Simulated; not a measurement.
A first try at a supercell folding check of LuF3, space group P-3m1, using the program through its Python package.

The script, `fold_luf3.py`:
```python
"""A supercell of LuF3 must give the energy of the small cell."""

from dataclasses import dataclass

import dft as az
from ase import Atoms


@dataclass
class Options:
    functional: str = "r2SCAN"
    cutoff_ev: int = 650
    filling: str = "fixed"


opts = Options()

atoms = Atoms(
    ["Lu", "F", "F", "F"],
    scaled_positions=[
        [0.0, 0.0, 0.5],
        [1 / 3, 2 / 3, 0.60998933],
        [2 / 3, 1 / 3, 0.39001067],
        [0.0, 0.0, 0.0],
    ],
    cell=[
        [3.81588574, 0.0, 0.0],
        [-1.90794287, 3.30465399, 0.0],
        [0.0, 0.0, 4.20718675],
    ],
    pbc=True,
)
luf3 = az.Crystal.from_ase(atoms)

# the mesh shrinks as the cell grows, so that all cells sample the same points
mesh = (4, 4, 4)
row = []
for repeats in [(1, 1, 1), (2, 1, 1)]:
    setup = (
        luf3.supercell(*repeats).calculation()
        .functional(opts.functional)
        .basis(opts.cutoff_ev)  # cutoff of the orbital basis
        .occupations(opts.filling)
        .kpoints(*(k // n for k, n in zip(mesh, repeats)))  # the mesh must be finer for metals
    )
    report = setup.run(threads=1, pin="off").report
    n = len(report["lattice"]["sites"])
    rows.append((repeats, n, report["free_energy_ev"] / n, report["fermi_energy_ev"], report["n_kpoints"], report["n_symmetry_ops"]))
for row in rows:
    print("; ".join(f"{name} = {round(v, 4) if isinstance(v, float) else v}" for name, v in zip(["repeats", "atoms", "F/atom eV", "Fermi level eV", "k-points", "symmetry operations"], row)))
```

```console
$ python fold_luf3.py
Traceback (most recent call last):
  File "fold_luf3.py", line 48, in <module>
    rows.append((repeats, n, report["free_energy_ev"] / n, report["fermi_energy_ev"], report["n_kpoints"], report["n_symmetry_ops"]))
    ^^^^
NameError: name 'rows' is not defined. Did you mean: 'row'?
```

Why does it end like this?

The fault: a variable's name is misspelt. The correction:

```diff
--- before
+++ after
@@ -36,3 +36,3 @@
 mesh = (4, 4, 4)
-row = []
+rows = []
 for repeats in [(1, 1, 1), (2, 1, 1)]:
```

After the fix:

```console
$ python fold_luf3.py
repeats = (1, 1, 1); atoms = 4; F/atom eV = -4295.3961; Fermi level eV = 5.8883; k-points = 13; symmetry operations = 12
repeats = (2, 1, 1); atoms = 8; F/atom eV = -4295.3961; Fermi level eV = 5.8883; k-points = 16; symmetry operations = 8
```

Notes:
- Total energies depend on the potentials; only differences at equal settings carry meaning.
- The Fermi level of a run with fixed occupations marks the highest occupied state on its mesh, not mid-gap.
- This cell is a computed structure, which may not be the phase found in nature.
- The count of operations in a supercell holds its pure translations too, and an uneven repeat can lower the point group.
- Finished in 18 s on 1 thread of Intel(R) Xeon(R) 6975P-C (Granite Rapids), with other jobs on the host, peak memory 0.79 GiB.

(Lines on the test bed's own set-up are left out of the output.)
